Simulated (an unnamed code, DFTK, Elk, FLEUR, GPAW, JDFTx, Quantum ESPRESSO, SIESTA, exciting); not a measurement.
## One calculation of BN, 12 ways

```
N B
1.0
     0.00000    1.81300    1.81300
     1.81300    0.00000    1.81300
     1.81300    1.81300    0.00000
N B
1 1
Direct
  0.25000 0.25000 0.25000
  0.00000 0.00000 0.00000
```

The cell is a database's computed one, not the measured one.

Alike in all runs: task equation of state; functional PBE; k mesh 13 × 13 × 13; occupations fermi-dirac, width 0.05 eV; no spin polarisation; no spin-orbit coupling.

```csv
program and potentials,plane-wave cutoff (eV),notes,equilibrium volume (Å³/atom),bulk modulus (GPa)
"SIESTA, files PseudoDojo sr-pbe-0.4.1-standard, DZP (energy shift 0.003 Ry)",-,atomic basis; noisy fit,6.00,380.4
"JDFTx, PseudoDojo-SR-PBE-0.5-standard",1143,-,5.95,371.2
"GPAW, GPAW PAW data sets (gpaw-data 1.2.1)",800,-,5.96,371.5
"unnamed code, all-electron LAPW, scalar-relativistic",-,-,5.95,371.9
"Quantum ESPRESSO, SSSP 1.3 efficiency PBE",816,-,5.94,371.5
"SIESTA, files PseudoDojo sr-pbe-0.4.1-standard, DZP (energy shift 0.002 Ry)",-,atomic basis; noisy fit,6.01,374.8
"Elk, all-electron APW+lo, large basis",-,-,5.95,372.1
"JDFTx, PseudoDojo-SR-PBE-0.5-standard with smoothed tails",1143,-,5.95,371.2
"FLEUR, all-electron, FLAPW",-,-,5.95,370.9
"exciting, all-electron LAPW+lo, shipped species files, valence relativity iora*",-,-,?,?
"DFTK, PseudoDojo SR PBE 0.4.1 standard (PBE)",1143,-,5.95,371.2
"unnamed code, unnamed-code PAW (earlier soft set)",420,-,5.95,371.0
```

**Question.** Estimate from the other rows what the run with exciting, all-electron LAPW+lo, shipped species files, valence relativity iora* gave.

**Answer.** Equilibrium volume 5.95 Å³/atom; bulk modulus 371.3 GPa. The other rows, which needn't bracket it: equilibrium volume 5.94 to 6.01; bulk modulus 370.9 to 380.4.

Cost (inputs of 2 atoms): PBE equation of state in Quantum ESPRESSO, 38 s on one thread. The times give a sense of scale. The hosts were shared, so the times are rough. The unnamed code was a development build. The version of Quantum ESPRESSO was 7.5.
